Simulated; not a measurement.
The system is CsAu.

```
Au Cs
1.0
     4.25800    0.00000    0.00000
     0.00000    4.25800    0.00000
     0.00000    0.00000    4.25800
Au Cs
1 1
Direct
  0.00000 0.00000 0.00000
  0.50000 0.50000 0.50000
```

Base run:

- Program: an electronic-structure code
- Functional: LDA
- Potentials or basis: all-electron LAPW, scalar-relativistic
- Cutoff: 123 eV (chosen from the basis error)
- Basis error allowed: 0.001 eV/atom
- k mesh: 6 × 6 × 6
- Occupations: fermi-dirac, width 0.05 eV
- Spin: no spin polarisation

Its results: band gap on the k mesh 0.89 eV, indirect (least direct gap 1.56 eV); pressure -2.2 GPa.

Question: The run is repeated on the same cell with these changes: functional from LDA to r2SCAN. What comes out?

Answer: Band gap on the k mesh 1.30 eV, indirect (least direct gap 1.85 eV); pressure 0.2 GPa.

r2SCAN gives the wider gap, since meta-GGAs in the generalised Kohn-Sham scheme recover part of the derivative discontinuity.

Caveats: spin-orbit coupling is left out, which moves the levels of the heavy elements.

Wall time of the runs with 2 atoms in the input: LDA band structure, 12 s; r2SCAN band structure, 19 s. They ran on one thread of Intel Xeon at 2.7 GHz. This isn't a like-for-like benchmark. The hosts were shared with other jobs. The program was a development build.
